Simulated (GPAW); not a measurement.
# WSeS in GPAW: settings compared

One slab, WSeS, is run at these levels: LDA, PBEsol; tasks: single point.

Everything below comes from runs of GPAW 26.7.0. Logs are shortened: lines on timing, memory, paths and dates and some standing lists are left out, and cuts for length are marked. The log counts tension as positive stress, the text compression.

### 1 The structure

The cell holds a slab with vacuum, 6 atoms: a = 3.248 Å, b = 3.248 Å, c = 22.773 Å, α = 90.00°, β = 90.00°, γ = 120.00°.

### 2 Single point, LDA

Input file run.py:

```python
from ase import Atoms
from ase.dft.bandgap import bandgap
from ase.io import write
from ase.units import GPa
from gpaw import GPAW, PW

atoms = Atoms(['W', 'W', 'Se', 'Se', 'S', 'S'],
              cell=[[3.2478306547, 0.0, 0.0],
                    [-1.6239153274, 2.8127038542, 0.0],
                    [0.0, 0.0, 22.77338267]],
              scaled_positions=[[0.3333333333, 0.6666666667, 0.4513228],
                                [0.0, 0.0, 0.15054715],
                                [0.0, 0.0, 0.37720394],
                                [0.0, 0.0, 0.52538137],
                                [0.3333333333, 0.6666666667, 0.21810246],
                                [0.3333333333, 0.6666666667, 0.08304627]],
              pbc=True)

calc = GPAW(mode=PW(450),
            xc='LDA',
            kpts={'size': (8, 8, 1), 'gamma': True},
            occupations={'name': 'fermi-dirac', 'width': 0.05},
            nbands=46,
            maxiter=120,
            txt='gpaw.txt')
atoms.calc = calc
energy = atoms.get_potential_energy()
forces = atoms.get_forces()
stress = atoms.get_stress()
calc.write('gs.gpw')
write('result.traj', atoms)
print(f'Energy: {energy:.6f} eV')
print('Forces (eV/A):')
print(forces.round(4))
print('Stress (GPa):', (stress / GPa).round(3))
print('Fermi level:', round(calc.get_fermi_level(), 4), 'eV')
print(f'Gap: {bandgap(calc)[0]:.4f} eV, direct: {bandgap(calc, direct=True)[0]:.4f} eV')
```

Potentials or basis: the program's PAW data sets (release 1.2.1) made for this functional, pw.

On the command line:

```console
OMP_NUM_THREADS=1 python run.py
```

gpaw.txt:

```text
__  _  _
 | _ |_)|_||  |
 |__||  | ||/\| - 26.7.0

Input parameters:
  mode=PW(ecut=450.00000000000006),
  kpts=MonkhorstPack(size=(8, 8, 1), gamma=True),
  maxiter=120,
  nbands=46,
  occupations=Occupations(name='fermi-dirac', width=0.05),
  xc=XC(name='LDA')

Diagonalizing LCAO Hamiltonian
Converting LCAO to pw mode

       Se
         W

       Se

         S

       W
         S

Atoms  # Å, Bohr magnetons
|   | symbol |         x |        y |         z |    initial magnetic moments |
|---|--------|-----------|----------|-----------|-----------------------------|
| 0 |      W | -0.000000 | 1.875136 | 10.278147 | ( 0.0000,  0.0000,  0.0000) |
| 1 |      W |  0.000000 | 0.000000 |  3.428468 | ( 0.0000,  0.0000,  0.0000) |
| 2 |     Se |  0.000000 | 0.000000 |  8.590210 | ( 0.0000,  0.0000,  0.0000) |
| 3 |     Se |  0.000000 | 0.000000 | 11.964711 | ( 0.0000,  0.0000,  0.0000) |
| 4 |      S | -0.000000 | 1.875136 |  4.966931 | ( 0.0000,  0.0000,  0.0000) |
| 5 |      S | -0.000000 | 1.875136 |  1.891244 | ( 0.0000,  0.0000,  0.0000) |

Unit cell  # Å
| periodic |         x |        y |         z |   lengths |     angles |
|----------|-----------|----------|-----------|-----------|------------|
|      yes |  3.247831 | 0.000000 |  0.000000 |  3.247831 |  90.000000 |
|      yes | -1.623915 | 2.812704 |  0.000000 |  3.247831 |  90.000000 |
|      yes |  0.000000 | 0.000000 | 22.773383 | 22.773383 | 120.000000 |

Number of symmetries: 6
Symmetry operations  # r_c * U_cc + t_c -> r_c
|   | kind |            matrix            |
|---|------|------------------------------|
| 0 |  σ   |  1, 1, 0,  0,-1, 0,  0, 0, 1 |
| 1 |  E   |  1, 0, 0,  0, 1, 0,  0, 0, 1 |
| 2 |  C3  |  0, 1, 0, -1,-1, 0,  0, 0, 1 |
| 3 |  σ   |  0,-1, 0, -1, 0, 0,  0, 0, 1 |
| 4 |  σ   | -1, 0, 0,  1, 1, 0,  0, 0, 1 |
| 5 |  C3  | -1,-1, 0,  1, 0, 0,  0, 0, 1 |

BZ-sampling:
  Number of BZ points: 64
  Number of IBZ points: 10

  Monkhorst-Pack size: [8, 8, 1]
  Monkhorst-Pack shift: [0.0625, 0.0625, 0.0]

K-points  # in reciprocal-cell coordinates
|   |                                coordinates |     weight |
|---|--------------------------------------------|------------|
| 0 | (  0.00000000,   0.00000000,   0.00000000) | 0.01562500 |
| 1 | (  0.12500000,   0.00000000,   0.00000000) | 0.09375000 |
| 2 | (  0.25000000,  -0.12500000,   0.00000000) | 0.09375000 |
| 3 | (  0.25000000,   0.00000000,   0.00000000) | 0.09375000 |
| 4 | (  0.37500000,  -0.12500000,   0.00000000) | 0.18750000 |
| 5 | (  0.37500000,   0.00000000,   0.00000000) | 0.09375000 |
| 6 | (  0.37500000,   0.37500000,   0.00000000) | 0.09375000 |
| 7 | (  0.50000000,   0.25000000,   0.00000000) | 0.09375000 |
| 8 | (  0.50000000,   0.37500000,   0.00000000) | 0.18750000 |
| 9 | (  0.50000000,   0.50000000,   0.00000000) | 0.04687500 |

Plane wave coefficients: 4567
Cutoff: 450.00000000000006 eV

Spin-components: 1 (collinear spins)
Bands:           46
Projectors:      32
Spin-degeneracy: 2
Datatype:        complex128

Parallelization:
  kpt:    1
  domain: 1
  band:   1

Density:
  Valence electrons: 52.0
  Components: 1
  Grid points: [ 16  16 112]
  Charge: 0.0  # |e|

Potential:
  Grid points: [ 16  16 112]

species:
  W:
    name:    Tungsten
    Z:       74.0
    valence: 14
    core:    60
    charge:  0.0  # [|e|]
    compensation charges:
      type: gauss
      rc: 0.40  # [Å]
      lmax: 2
    cutoffs:
      filter: 2.36  # [Å]
      core: 3.02  # [Å]
    projectors
    | kind |    occ | energy [eV] | rcut [Å] |
    |------|--------|-------------|----------|
    |   5s |  2.000 |     -79.053 |    1.344 |
    |   6s |  2.000 |      -5.886 |    1.344 |
    |   5p |  6.000 |     -43.417 |    1.355 |
    |   6p |  0.000 |      -1.469 |    1.355 |
    |   5d |  4.000 |      -4.693 |    1.228 |
    |    d |        |      22.518 |    1.228 |

    Using partial waves for W as LCAO basis

  Se:
    name:    Selenium
    Z:       34.0
    valence: 6
    core:    28
    charge:  0.0  # [|e|]
    compensation charges:
      type: gauss
      rc: 0.27  # [Å]
      lmax: 2
    cutoffs:
      filter: 1.77  # [Å]
      core: 2.67  # [Å]
    projectors
    | kind |    occ | energy [eV] | rcut [Å] |
    |------|--------|-------------|----------|
    |   4s |  2.000 |     -17.472 |    0.847 |
    |   4p |  4.000 |      -6.656 |    1.005 |
    |    s |        |       9.739 |    0.847 |
    |    p |        |      20.555 |    1.005 |
    |    d |        |       0.000 |    0.847 |

    Using partial waves for Se as LCAO basis

  S:
    name:    Sulfur
    Z:       16.0
    valence: 6
    core:    10
    charge:  0.0  # [|e|]
    compensation charges:
      type: gauss
      rc: 0.24  # [Å]
      lmax: 2
    cutoffs:
      filter: 1.77  # [Å]
      core: 1.66  # [Å]
    projectors
    | kind |    occ | energy [eV] | rcut [Å] |
    |------|--------|-------------|----------|
    |   3s |  2.000 |     -17.278 |    0.974 |
    |   3p |  4.000 |      -7.106 |    0.979 |
    |    s |        |       9.933 |    0.974 |
    |    p |        |      20.105 |    0.979 |
    |    d |        |       0.000 |    0.900 |

    Using partial waves for S as LCAO basis

Reference energy: -1030715.727595  # eV

eigensolver:
  PPCG
  Converge bands: occupied
  niter=2

density mixing:
  MSR1-Mixer
  Pratt-step length: 0.05
  Maximum mixing coefficient: 0.75
  Old densities: 10
  SVD Regularization: 0.005
  Good broyden scale: 1.0
  Trust region scale: 1.0
  Backstep threshold: 4.0
  History deletion threshold: 6.0
  Fourier metric: weight=20.0, sigma=0.015

occupation numbers:
  Fermi-Dirac:
    width: 0.0500  # eV

poisson solver:
  ecut: 3600.0000000000005  # eV

xc functional:
  name: None

convergence criteria:
- Maximum [total energy] change in last 3 cyles: 0.0005 eV / valence electron
- Maximum integral of absolute [dens]ity change: 0.0001 electrons / valence electron
- Maximum integral of absolute [eigenst]ate change: 4e-08 eV^2 / valence electron
maximum number of iterations: 120

SCF iterations
|iter     | |      energy | eigst |  dens |
|---------|-|-------------|-------|-------|
|iter:   1| |  -48.036544 | +0.25 |       |
|iter:   2| |  -48.152921 | -1.44 | -1.22 |
|iter:   3| |  -49.340390 | -1.05 | -1.24 |
|iter:   4| |  -47.638481 | -1.26 | -1.16 |
|iter:   5| |  -47.607356 | -2.57 | -1.66 |
|iter:   6| |  -47.663727 | -2.66 | -1.87 |
|iter:   7| |  -47.594296 | -2.85 | -1.86 |
|iter:   8| |  -47.573097 | -3.41 | -2.13 |
|iter:   9| |  -47.572936c| -4.58 | -2.84 |
|iter:  10| |  -47.572967c| -5.28 | -3.38 |
|iter:  11| |  -47.572950c| -6.00 | -3.74 |
|iter:  12| |  -47.572949c| -6.54 | -4.15c|
|iter:  13| |  -47.572949c| -7.16 | -4.84c|
|iter:  14| |  -47.572949c| -7.51c| -5.42c|

Converged in 14 steps
Energy contributions relative to reference atoms: (reference = -1030715.727595)

Energy contributions:
  Kinetic:          28.839227
  Coulomb:         -32.548342
  Zero:             -0.124037
  External:          0.000000
  Xc:              -43.739797
  Entropy:          -0.000001
  Spinorbit:         0.000000
  ----------------------------
  Free energy:     -47.572950
  Extrapolated:    -47.572949

dipole moment: (-24.606393, -27.464290, -0.475116)  # |e|*Ang

Fermi level: 2.604
Eigenvalues  # (at kpt = [0.000, 0.000, 0.000])
| band index |      eig [eV] | occ [0-2] |
|------------|---------------|-----------|
|          0 |       -72.375 |     2.000 |
|        ... |               |           |
|         18 |        -0.320 |     2.000 |
|         19 |        -0.114 |     2.000 |
|         20 |        -0.114 |     2.000 |
|         21 |         0.076 |     2.000 |
|         22 |         1.053 |     2.000 |
|         23 |         1.053 |     2.000 |
|         24 |         1.500 |     2.000 |
|         25 |         1.924 |     2.000 |
|         26 |         4.200 |     0.000 |
|         27 |         4.200 |     0.000 |
|         28 |         4.470 |     0.000 |
|         29 |         4.470 |     0.000 |
|         30 |         5.254 |     0.000 |
|         31 |         5.254 |     0.000 |
|         32 |         5.407 |     0.000 |
|         33 |         5.407 |     0.000 |
|        ... |               |           |
|         45 |        12.449 |     0.000 |

Gap: 1.229 eV
Transition (v -> c):
  (s=0, k=6, n=25, [0.38, 0.38, 0.00]) -> (s=0, k=6, n=26, [0.38, 0.38, 0.00])
No difference between direct/indirect transitions

Forces  # eV/Ang
|        x |        y |        z |
|----------|----------|----------|
| -0.00000 |  0.00000 | -0.01558 |  # W    0
|  0.00000 | -0.00000 |  0.01315 |  # W    1
|  0.00000 |  0.00000 |  0.35375 |  # Se   2
| -0.00000 |  0.00000 | -0.42505 |  # Se   3
|  0.00000 |  0.00000 | -0.36993 |  # S    4
| -0.00000 |  0.00000 |  0.44372 |  # S    5

Stress tensor  # eV/Ang^3
|        x |        y |        z |
|----------|----------|----------|
| 0.023840 | 0.000000 | 0.000000 |
| 0.000000 | 0.023840 | 0.000000 |
| 0.000000 | 0.000000 | 0.015953 |

# Writing to gs.gpw (mode='')
```

It took 41 s on 1 thread of Arm Neoverse V2, shared host; peak memory 0.22 GiB.

Results:

```
Free energy            : -47.5730 eV
Largest force          : 0.444 eV/Å
Band gap on the k mesh : 1.23 eV, direct
```

Forces on the atoms (eV/Å):
```
W    0.000  0.000 -0.016
W    0.000  0.000  0.013
Se   0.000  0.000  0.354
Se   0.000  0.000 -0.425
S    0.000  0.000 -0.370
S    0.000  0.000  0.444
```

Caveat: the cutoff is short for stress and forces, so pressures can be off by a GPa or more; spin-orbit coupling is left out, which moves the levels of the heavy elements.

### 3 Single point, PBEsol

Edit run.py of step 2 so:

```diff
@@ -4,3 +4,5 @@
 from ase.units import GPa
-from gpaw import GPAW, PW
+from gpaw import GPAW, PW, setup_paths
+
+setup_paths.insert(0, '.')
 
@@ -19,3 +21,3 @@
 calc = GPAW(mode=PW(450),
-            xc='LDA',
+            xc='PBEsol',
             kpts={'size': (8, 8, 1), 'gamma': True},
```

Potentials or basis: PAW data sets generated in the run's folder for this functional, pw.

On the command line:

```console
gpaw-setup -f PBEsol S Se W
OMP_NUM_THREADS=1 python run.py
```

It took 47 s on 1 thread of Arm Neoverse V2, shared host; peak memory 0.22 GiB.

It converged, with:

| Property | Result |
| --- | --- |
| Free energy | -45.5758 eV |
| Largest force | 0.119 eV/Å |
| Band gap on the k mesh | 1.23 eV, direct |

Forces on the atoms (eV/Å):
```
W    0.000  0.000 -0.014
W    0.000  0.000  0.011
Se   0.000  0.000  0.071
Se   0.000  0.000 -0.090
S    0.000  0.000 -0.098
S    0.000  0.000  0.119
```

Stress tensor (GPa, compression positive):
```
-2.18  0.00  0.00
 0.00 -2.18  0.00
 0.00  0.00 -0.75
```

Levels at points of the mesh, in eV from the valence-band top:
```csv
k point,band 23,band 24,band 25,band 26,band 27,band 28,band 29,band 30
"(0.00, 0.00, 0.00)",-0.93,-0.93,-0.49,-0.08,2.20,2.20,2.47,2.47
"(0.50, 0.50, 0.00)",-1.98,-1.40,-0.90,-0.62,2.01,2.48,2.78,3.03
```

Caveat: the cutoff is short for stress and forces, so pressures can be off by a GPa or more; spin-orbit coupling is left out, which moves the levels of the heavy elements. A hybrid or GW would open this gap; PBEsol tends to underestimate it.
